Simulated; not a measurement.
Crystal: InGaP2.

```
CELL_PARAMETERS angstrom
2.02737 1.17050 6.63434
-2.02737 1.17050 6.63434
0.00000 -2.34101 6.63434
ATOMIC_POSITIONS crystal
In 0.49975 0.49975 0.49975
Ga 0.99978 0.99978 0.99978
P 0.37004 0.37004 0.37004
P 0.88043 0.88043 0.88043
```

The cell comes from a database or a generator and needn't be the stable form of this composition.

Base run:

* Program: an electronic-structure code
* Functional: HSE06
* Potentials or basis: built-in PAW
* Cutoff: 420 eV (not typed: the program's choice for these potentials)
* k mesh: 6 × 6 × 6
* Occupations: fermi-dirac, width 0.05 eV
* Spin: no spin polarisation

Its results: band gap on the k mesh 1.34 eV, direct; pressure -1.9 GPa; largest force 0.094 eV/Å.

**Question.** The run is repeated on the same cell with these changes: functional from HSE06 to PBE0. What comes out?

**Answer.** Band gap on the k mesh 1.94 eV, direct; pressure -2.1 GPa; largest force 0.097 eV/Å.

Caveats: spin-orbit coupling is left out, which moves the levels of the heavy elements; the PAW data sets come from PBE, with cores solved anew for the run's functional, which leaves a small shift of forces and pressure; the thresholds are loose for stress.

Wall time of the runs with 4 atoms in the input: PBE0 band structure, 3 min; HSE06 band structure, 3.1 min. They ran on one NVIDIA H100 GPU, with 2 threads of AMD EPYC 7R13 (Zen 3). Each time covers all that its run computed. The hosts were shared with other jobs. The program was a development build.
